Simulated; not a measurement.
KCaF3 (Pm-3m), a vibration from a frozen displacement

Computed with DFT LDA, scalar-relativistic, plane waves, PAW. The runs took a 420 eV cutoff, a Γ-centred 6×6×6 mesh and Gaussian smearing (0.05 eV). No spin polarisation. Energies are free energies at this smearing, counted from the undisturbed cell; pressure is positive in compression.

The starting cell (as given, not relaxed at this level; it stands at -5.3 GPa, and it needn't be the usual structure):

```xyz
5
Lattice="4.4817 0.0000 0.0000 0.0000 4.4817 0.0000 0.0000 0.0000 4.4817" Properties=species:S:1:pos:R:3 pbc="T T T"
K     2.2409    2.2409    2.2409
Ca    0.0000    0.0000    0.0000
F     0.0000    2.2409    0.0000
F     0.0000    0.0000    2.2409
F     2.2409    0.0000    0.0000
```

Every F atom is moved by x along the Cartesian unit vector (0.577, 0.577, 0.577); the cell and all other atoms stay fixed. The cell's volume is 90.02 Å³; the moved atoms weigh 56.995 u together and the others 79.176 u. Some rows repeat others by symmetry and weren't run.

```csv
x (Å),ΔE (meV/cell),total force on the moved atoms along the move (eV/Å),pressure (GPa)
-0.1000,26.89,0.5390,-5.0953
-0.0875,20.57,0.4711,-5.1489
-0.0750,15.11,0.4032,-5.1954
-0.0625,10.49,0.3360,-5.2348
-0.0500,6.71,0.2685,-5.2670
-0.0375,3.77,0.2013,-5.2921
-0.0250,1.68,0.1342,-5.3100
-0.0125,0.42,0.0670,-5.3208
0.0000,0.00,0.0000,-5.3244
0.0125,0.42,-0.0670,-5.3208
0.0250,1.68,-0.1342,-5.3100
0.0375,3.77,-0.2013,-5.2921
0.0500,6.71,-0.2685,-5.2670
0.0625,10.49,-0.3360,-5.2348
0.0750,15.11,-0.4032,-5.1954
0.0875,20.57,-0.4711,-5.1489
0.1000,26.89,-0.5390,-5.0953
```

Question: What frequency belongs to this motion?

Answer: The force constant is k = −dF/dx = 5.362 eV/Å², from the parabola through x = -0.0125, 0 and 0.0125. In every cell the moved atoms swing against the rest, so the mass is μ = m₁m₂/(m₁ + m₂) = 33.140 u, and ν̃ = 521.5 cm⁻¹ × √(|k|/μ) = 210 cm⁻¹, at this cell's pressure of -5.3 GPa. The pattern needn't be a normal mode: ν̃² is then a weighted mean of the squared nonzero frequencies at the zone centre of this cell, taken without macroscopic field, so it lies between the lowest and the highest of them.

Question: How far does the harmonic law reach?

Answer: At x = -0.100 Å, kx²/2 = 26.81 meV against the computed 26.89 meV (+0.3 %): the well is still close to harmonic there.

Many cubic perovskites lower their energy by tilts or polar distortions; a scan of this one displacement doesn't rule them out.

Timing: 9 of the runs behind this (LDA single point; inputs of 5 atoms) took 1.9 to 4.6 s of wall time each (median 4.6 s), on one thread (processor not recorded). The program was a development build.
